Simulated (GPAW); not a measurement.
The system is TiSeS.

```xyz
3
Lattice="3.4883 0.0000 0.0000 -1.7441 3.0209 0.0000 0.0000 0.0000 6.1819" Properties=species:S:1:pos:R:3 pbc="T T T"
Se    1.7441    1.0070    1.5035
Ti    0.0000    2.0140    6.0952
S     0.0000    0.0000    4.7651
```

The cell comes from a database or a generator and needn't be the stable form of this composition.

Base run:

- Program: GPAW 26.7.0
- Functional: PBEsol
- Potentials or basis: PAW data sets generated in the run's folder for this functional
- Cutoff: 600 eV
- Basis: pw
- k mesh: 8 × 8 × 4
- Occupations: fermi-dirac, width 0.05 eV
- Spin: no spin polarisation
- Hubbard terms: Ti d U = 4 eV

Its results: band gap on the k mesh 0.07 eV, indirect (least direct gap 0.60 eV); pressure 0.0 GPa; largest force 0.222 eV/Å.

Task: The run is repeated on the same cell with these changes: hubbard terms from Ti d U = 4 eV to Ti d U = 6 eV. What comes out?

Result: Band gap on the k mesh 0.38 eV, indirect (least direct gap 0.98 eV); pressure 1.4 GPa; largest force 0.391 eV/Å.

Caveats: this functional lacks dispersion, which binds the layers, so the pressure and a relaxed spacing across them are unreliable.

Time and hardware: of two timed runs behind this (PBEsol+U band structure; inputs of 3 atoms), the shorter took 67 s of wall time and the longer 68 s, on one thread of Arm Neoverse V2. The hosts were shared, so the times are rough.
